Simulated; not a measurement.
## As2O3 with Ti replacing As: gradients before and after relaxing the atoms

Start: a cell of As2O3 (space group Fd-3m) built from a Materials Project structure (computed, not necessarily an observed phase), with all atoms left at the host's positions.

```cif
data_TiAs7O12
_symmetry_space_group_name_H-M 'R3m:H'
_symmetry_Int_Tables_number 160
_cell_length_a 7.8823
_cell_length_b 7.8823
_cell_length_c 19.3076
_cell_angle_alpha 90.000
_cell_angle_beta 90.000
_cell_angle_gamma 120.000
loop_
_atom_site_label
_atom_site_type_symbol
_atom_site_symmetry_multiplicity
_atom_site_Wyckoff_symbol
_atom_site_fract_x
_atom_site_fract_y
_atom_site_fract_z
Ti Ti 3 a 0.0000 0.0000 0.6471
As2 As 9 b 0.3922 0.1961 0.2990
As5 As 9 b 0.1961 0.8039 0.4510
As8 As 3 a 0.0000 0.0000 0.1029
O9 O 9 b 0.8842 0.7683 0.6921
O10 O 9 b 0.2175 0.4350 0.6088
O13 O 9 b 0.7683 0.8842 0.8079
O15 O 9 b 0.7825 0.2175 0.3912
```

One atom of each set is listed; the run and its k-mesh use a cell of 20 atoms with edges of 7.88, 7.88, 7.88 Å.

Method: Kohn–Sham DFT, PBE, plane waves and PAW, scalar-relativistic, 420 eV cutoff, Γ-centred 3×3×3 k-points, Fermi–Dirac smearing 0.01 eV, cell charge +1.

The largest force at the start is 1.5 eV/Å. Relaxing the ions at fixed cell moves them by 0.080 Å at most (atom 10, O) and 0.047 Å rms.

```json
{"site": "Ti", "moved (Å)": "0.061", "first shell before": "3 O at 1.80 Å", "first shell after": "3 O at 1.77 Å", "V_zz before (10²¹ V/m²)": "6.28", "η before": "0.00"}
{"site": "As2", "moved (Å)": "0.033", "first shell before": "3 O at 1.80 Å", "first shell after": "3 O at 1.81–1.85 Å", "V_zz before (10²¹ V/m²)": "-26.4", "η before": "0.02"}
{"site": "As5", "moved (Å)": "0.060", "first shell before": "3 O at 1.80 Å", "first shell after": "3 O at 1.81–1.85 Å", "V_zz before (10²¹ V/m²)": "-25.4", "η before": "0.10"}
{"site": "As8", "moved (Å)": "0.010", "first shell before": "3 O at 1.80 Å", "first shell after": "3 O at 1.83 Å", "V_zz before (10²¹ V/m²)": "-26.8", "η before": "0.00"}
{"site": "O9", "moved (Å)": "0.014", "first shell before": "1 Ti at 1.80 Å, 1 As at 1.80 Å, angle 128°", "first shell after": "1 Ti at 1.77 Å, 1 As at 1.85 Å, angle 127°", "V_zz before (10²¹ V/m²)": "7.76", "η before": "0.65"}
{"site": "O10", "moved (Å)": "0.080", "first shell before": "2 As at 1.80 Å, angle 128°", "first shell after": "2 As at 1.85 Å, angle 126°", "V_zz before (10²¹ V/m²)": "11.27", "η before": "0.81"}
{"site": "O13", "moved (Å)": "0.033", "first shell before": "2 As at 1.80 Å, angle 128°", "first shell after": "2 As at 1.81 Å, angle 129°", "V_zz before (10²¹ V/m²)": "11.79", "η before": "0.75"}
{"site": "O15", "moved (Å)": "0.033", "first shell before": "2 As at 1.80 Å, angle 128°", "first shell after": "2 As at 1.81–1.83 Å, angle 127°", "V_zz before (10²¹ V/m²)": "11.61", "η before": "0.69"}
```

Problem. What are V_zz and η after the relaxation?

Solution. 

```json
{"site": "Ti", "V_zz after": "7.29", "η after": "0.00", "change of V_zz": "+1.01"}
{"site": "As2", "V_zz after": "-24.5", "η after": "0.04", "change of V_zz": "+1.93"}
{"site": "As5", "V_zz after": "-24.7", "η after": "0.18", "change of V_zz": "+0.64"}
{"site": "As8", "V_zz after": "-25.3", "η after": "0.00", "change of V_zz": "+1.51"}
{"site": "O9", "V_zz after": "7.98", "η after": "0.62", "change of V_zz": "+0.22"}
{"site": "O10", "V_zz after": "-10.74", "η after": "0.99", "change of V_zz": "–"}
{"site": "O13", "V_zz after": "11.98", "η after": "0.69", "change of V_zz": "+0.19"}
{"site": "O15", "V_zz after": "11.47", "η after": "0.82", "change of V_zz": "-0.14"}
```

The largest change of V_zz along a kept axis is on As2, from -26.4 to -24.5. In per cent, |V_zz| changes by +16 on Ti, -7 to -3 on As, -1 to +3 on O (all sites that start above 0.5, bar those whose gradient vanishes or changes sign or whose main axis turns by over 40°). On O10 the largest principal value lies along another axis in the second run, so the two V_zz can't be compared directly.

The defect repeats with the cell of 20 atoms, so it feels its images: sites between two images don't show the values beside a lone defect, and zeros or small values of η there can come from the images' arrangement. As and O carry a gradient in the pure host already, so the values there aren't the defect's effect alone. A uniform background compensates the cell's charge.
Before: The neighbours have not yet relaxed around the defect (largest force 1.5 eV/Å), so a real crystal will differ.
After: The relaxation keeps the site symmetry 3m of the start, so the impurity can move only along its axis; a start off the site could end lower.

Run times: of two timed runs behind this (inputs of 20 atoms), the shorter needed 44 s of wall time and the longer 2.4 min, on one thread of Intel Xeon Platinum 8259CL (Skylake/Cascade Lake). Launch command: `dft run input.yaml --threads 1 --pin off --max-ram 2560MiB --backend cpu --events-out ev --progress --plain --runs-dir out`. The machines were shared, and the program was a development build.
